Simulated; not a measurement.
**Strain response of NiH**

The calculation used DFT PBE, scalar-relativistic, plane waves, PAW. Settings: 420 eV cutoff, 16×16×12 k-mesh, Gaussian smearing of 0.10 eV, no spin polarisation.

Reference structure (relaxed):

```yaml
crystal:
  lattice:
    - [1.86099, 1.86099, 0.00000]
    - [-1.86099, 1.86099, 0.00000]
    - [0.00000, 0.00000, 3.72199]
  atoms:
    - { symbol: Ni, position: [0.00000, 0.00000, 0.00000] }
    - { symbol: Ni, position: [0.50000, 0.50000, 0.50000] }
    - { symbol: H, position: [0.50000, 0.50000, 0.00000] }
    - { symbol: H, position: [0.00000, 0.00000, 0.50000] }
```

Deformation: uniaxial strain along a, with the lengths of b and c and the atoms relaxed and the angles held, all within the symmetry that the strain leaves. Energies are extrapolated to zero smearing.

```tsv
strain (%)	ΔE (meV/atom)	a (Å)	b (Å)	c (Å)
-4.5	9.5	2.513	2.660	3.798
-3.0	4.0	2.553	2.650	3.773
-1.5	0.9	2.592	2.641	3.749
+0.0	0.0	2.632	2.632	3.722
+1.5	0.8	2.671	2.624	3.696
+3.0	2.9	2.711	2.617	3.669
+4.5	6.2	2.750	2.610	3.642
```

**Question.** What stiffness (1/V) d²E/dε² at zero strain does a cubic fit over all points give?

**Answer.** A cubic fit gives (1/V) d²E/dε² = 194 GPa at zero strain (Young's modulus along this axis, angles held).

**Question.** How does the free axis b answer a small strain?

**Answer.** Between the innermost points its strain is -0.21 times the applied one.

Wall times with 4 atoms in the input, where recorded: PBE single point, 7.6 s; PBE cell relaxation (6 runs), 36 to 46 s each. They ran on one thread (processor not recorded). The times give a sense of scale, and aren't a controlled comparison. The program was a development build.
